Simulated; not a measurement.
Deforming Zr3Ag

```
Zr Ag
1.0
     4.56600    0.00000    0.00000
     0.00000    4.56600    0.00000
     0.00000    0.00000    3.98600
Zr Ag
3 1
Cartesian
  2.2830 2.2830 0.0000
  0.0000 2.2830 1.9930
  2.2830 0.0000 1.9930
  0.0000 0.0000 0.0000
```

Atoms are numbered in the order listed.

The cell comes from COD entry 1509571, which wasn't checked; take it as a given geometry.

Spin polarisation is left out, and whether a magnetic state lies lower isn't shown here.

The calculation used DFT, LDA, all-electron LAPW, scalar-relativistic.

Numerical set-up: a Γ-centred 7×7×8 k mesh, Fermi–Dirac smearing of 0.05 eV, basis error target 1 meV/atom, no spin polarisation.

The unchanged cell is at -4.96 GPa.

In a metal, stresses and small energies carry noise from the k mesh.

x, y and z are the Cartesian axes of the cell as listed; fractional coordinates follow a strain, and an engineering shear is twice the off-diagonal strain component.

**Question.** With this change (equal xy, yz and zx engineering shear strains of -2 %), what becomes of the energy and stress?

**Answer.** Energy change +2 meV/atom; stress change (xx, yy, zz, yz, xz, xy) 0.13, 0.13, 0.05, 0.58, 0.58, 0.45 GPa, compression positive.

**Question.** With this change (equal xy, yz and zx engineering shear strains of -1 %), what becomes of the energy and stress?

**Answer.** Energy change under 1 meV/atom; stress change (xx, yy, zz, yz, xz, xy) 0.03, 0.03, 0.02, 0.29, 0.29, 0.23 GPa, compression positive.

With equal xy, yz and zx engineering shear strains of +1 %: energy change under 1 meV/atom; stress change (xx, yy, zz, yz, xz, xy) 0.03, 0.03, 0.02, -0.30, -0.30, -0.24 GPa, compression positive.

**Question.** With this change (equal xy, yz and zx engineering shear strains of +2 %), what becomes of the energy and stress?

**Answer.** Energy change +2 meV/atom; stress change (xx, yy, zz, yz, xz, xy) 0.12, 0.12, 0.08, -0.63, -0.63, -0.50 GPa, compression positive.

Time and hardware: 5 timed runs behind this (inputs of 4 atoms) needed 2.1 to 2.7 min of wall time each (median 2.7 min), on one thread of Arm Neoverse V1 or Arm Neoverse V2. Launch command: `dft run input.yaml --threads 1 --pin off --max-ram 4096MiB --backend cpu --events-out ev --progress --plain --runs-dir out`. The hosts were shared, so the times are rough. The program was a development build.
